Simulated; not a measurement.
Field gradients at the nuclei in LiCaAlF₆

The cell is a computed structure from the Materials Project (it need not be an observed phase), taken as it stands.

Space group P-31c (No. 163); a = 5.0832, c = 9.7496 Å, γ = 120.00°.

| site | Wyckoff | site symmetry | x | y | z |
| --- | --- | --- | --- | --- | --- |
| Li | 2c | 3.2 | 0.3333 | 0.6667 | 0.2500 |
| Ca | 2b | -3.. | 0.0000 | 0.0000 | 0.0000 |
| Al | 2d | 3.2 | 0.6667 | 0.3333 | 0.2500 |
| F | 12i | 1 | 0.3758 | 0.0313 | 0.1431 |

One atom of each set is listed.

Computed with an electronic-structure code: DFT, r2SCAN, plane waves and PAW, scalar-relativistic, 500 eV cutoff, Γ-centred 5×5×3 k-points, Fermi–Dirac smearing 0.02 eV.

V_zz is the principal component of the electric field gradient with the largest magnitude, η = (V_xx − V_yy)/V_zz and C_Q = eQV_zz/h.

⁷Li: I = 3/2, Q = -40.10 mb; ⁴³Ca: I = 7/2, Q = -40.80 mb; 27Al: I = 5/2, Q = 146.6 mb. Q values from Pyykkö, Mol. Phys. 116, 1328 (2018).

(1) Give the quadrupolar parameters of the distinct sites.

Answers

(1) 

```
site  atoms                                     first shell  V_xx, V_yy, V_zz (10²¹ V/m²)     η  C_Q (MHz)
  Li      2                                   6 F at 2.04 Å         -0.005, -0.005, 0.010  0.00     -0.010
  Ca      2                                   6 F at 2.31 Å             0.49, 0.49, -0.99  0.00      0.975
  Al      2                                   6 F at 1.83 Å          -0.053, -0.053, 0.11  0.00      0.379
   F     12  1 Al at 1.83 Å, 1 Li at 2.04 Å, 1 Ca at 2.31 Å            -1.67, -4.71, 6.38  0.48          –
```

An axis of threefold or higher order runs through Li, Ca and Al, so V_zz lies along it and η is zero. At F V_zz points along its shortest bond, to Al (within 6°).

F has no stable isotope with a ground-state quadrupole moment in the table, so no C_Q is given.

The largest force is 0.3 eV/Å, so the atoms aren't at the calculated equilibrium and relaxing them would move these values. With these PAW files V_zz is typically within 2 to 3 % of all-electron values, but misses above 10 % occur on Al.

Hardware: 1 thread of Arm Neoverse V2 (aarch64; 8 cores open to the job, memory cap 2.5 GiB, no GPU), a shared host with a load of 0.6 a core. Wall time 29 s, CPU time 29 s, peak memory 1 GiB.
